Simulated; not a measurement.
## InRh: strain and displacement

```yaml
crystal:
  lattice:
    - [3.20968, 0.00000, 0.00000]
    - [0.00000, 3.20968, 0.00000]
    - [0.00000, 0.00000, 3.20968]
  atoms:
    - { symbol: In, position: [0.00000, 0.00000, 0.00000] }
    - { symbol: Rh, position: [0.50000, 0.50000, 0.50000] }
```

Atoms are numbered in the order listed.

Structure from Materials Project entry mp-899 (possibly hypothetical), not relaxed further.

No spin–orbit coupling, which matters for the heavy atoms here.

Computed with DFT, r2SCAN, all-electron PAW with datasets made for the crystal, scalar-relativistic.

Settings: a Γ-centred 11×11×11 k mesh, Fermi–Dirac smearing of 0.03 eV, cutoff 260 eV (chosen by the program for this cell), no spin polarisation.

The unchanged cell is at -0.81 GPa, so energy changes include a term −P ΔV where the volume moves.

In a metal, stresses and small energies carry noise from the k mesh.

x, y and z are the Cartesian axes of the cell as listed; fractional coordinates follow a strain, and an engineering shear is twice the off-diagonal strain component.

(1) One change gave: energy change under 1 meV/atom; stress change (xx, yy, zz, yz, xz, xy) -0.39, -0.39, 0.85, 0.00, 0.00, 0.00 GPa, compression positive. Which change was it?
A. atom 2 (Rh) moved by (0.0000, 0.0000, 0.0300) Å
B. equal xy, yz and zx engineering shear strains of +4 %
C. z strained by -2 % at fixed volume

Answers

(1) C. For equal xy, yz and zx engineering shear strains of +4 %: energy change +17 meV/atom; stress change (xx, yy, zz, yz, xz, xy) 0.91, 0.91, 0.91, -2.74, -2.74, -2.74 GPa, compression positive. For atom 2 (Rh) moved by (0.0000, 0.0000, 0.0300) Å: energy change +1 meV/atom; stress change (xx, yy, zz, yz, xz, xy) 0.08, 0.08, 0.01, 0.00, 0.00, 0.00 GPa, compression positive; change of the force on Rh2 (0.000, 0.000, -0.179) eV/Å.

Cost: 4 timed runs behind this (inputs of 2 atoms) needed 22 to 38 s of wall time each, on one thread (processor not recorded). Launch command of the longest: `dft run input.yaml --threads 1 --pin off --max-ram 2048MiB --backend cpu --events-out ev --progress --plain --runs-dir out`. The program was a development build.
